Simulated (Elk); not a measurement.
## Compton profiles of ScPt (Pm-3m)

```
CELL_PARAMETERS angstrom
3.27000 0.00000 0.00000
0.00000 3.27000 0.00000
0.00000 0.00000 3.27000
ATOMIC_POSITIONS crystal
Sc 0.50000 0.50000 0.50000
Pt 0.00000 0.00000 0.00000
```

Computed, not measured; unless marked otherwise by PBEsol, all-electron APW+lo in Elk 11.2.3 with local patches, scalar-relativistic. k mesh 8×8×8, Fermi-Dirac smearing of 0.027 eV, RKmax 7.5. Cell and positions are as listed in the database, not relaxed.

The momentum density of the 41 electrons in bands (cores left out) is summed up to 8 bohr⁻¹ and integrated over planes: J(p) = ∬ ρ(p) d²p⊥, in electrons a cell per bohr⁻¹, impulse approximation, no correlation correction.

(1) What are the directional profiles (Cartesian directions)?

(2) How many electrons have |p| along the first direction under 4 bohr⁻¹?

Results:

(1) 

```json
{"p (bohr⁻¹)": "0.00", "J[100]": "10.267", "J[110]": "10.658", "J[111]": "10.669"}
{"p (bohr⁻¹)": "0.25", "J[100]": "9.970", "J[110]": "10.116", "J[111]": "10.180"}
{"p (bohr⁻¹)": "0.50", "J[100]": "9.611", "J[110]": "9.078", "J[111]": "9.055"}
{"p (bohr⁻¹)": "0.75", "J[100]": "7.783", "J[110]": "7.836", "J[111]": "7.816"}
{"p (bohr⁻¹)": "1.00", "J[100]": "6.519", "J[110]": "6.526", "J[111]": "6.447"}
{"p (bohr⁻¹)": "1.25", "J[100]": "5.064", "J[110]": "5.155", "J[111]": "5.100"}
{"p (bohr⁻¹)": "1.50", "J[100]": "4.132", "J[110]": "3.953", "J[111]": "4.098"}
{"p (bohr⁻¹)": "1.75", "J[100]": "2.935", "J[110]": "3.003", "J[111]": "2.958"}
{"p (bohr⁻¹)": "2.00", "J[100]": "2.313", "J[110]": "2.310", "J[111]": "2.271"}
{"p (bohr⁻¹)": "2.25", "J[100]": "1.802", "J[110]": "1.803", "J[111]": "1.794"}
{"p (bohr⁻¹)": "2.50", "J[100]": "1.466", "J[110]": "1.414", "J[111]": "1.455"}
{"p (bohr⁻¹)": "2.75", "J[100]": "1.116", "J[110]": "1.140", "J[111]": "1.153"}
{"p (bohr⁻¹)": "3.00", "J[100]": "0.956", "J[110]": "0.966", "J[111]": "0.945"}
{"p (bohr⁻¹)": "3.25", "J[100]": "0.847", "J[110]": "0.846", "J[111]": "0.842"}
{"p (bohr⁻¹)": "3.50", "J[100]": "0.778", "J[110]": "0.767", "J[111]": "0.772"}
{"p (bohr⁻¹)": "3.75", "J[100]": "0.705", "J[110]": "0.709", "J[111]": "0.714"}
{"p (bohr⁻¹)": "4.00", "J[100]": "0.657", "J[110]": "0.659", "J[111]": "0.658"}
```

(2) Twice the area under J[100] is 30.73 (the cutoff trims the planes, and the coarse grid in p adds an error of a per cent or so) of 41; the rest lies at higher momentum, in the tails that orthogonality to the cores and any tightly bound shells give, or beyond the cutoff.

Limits of these numbers: no spin-orbit coupling on heavy atoms; this read-out of Elk was held against a second program or published values on a few crystals only; momentum cutoff trims the tails of tight shells; anisotropy of a metal carries mesh noise.

Time and hardware: the Elk run behind this (2 atoms in its input, one SCF iteration) took 66 s on one thread of Arm Neoverse V1. The command was `OMP_NUM_THREADS=1 elk`. The host was shared with other jobs, which can slow a run.
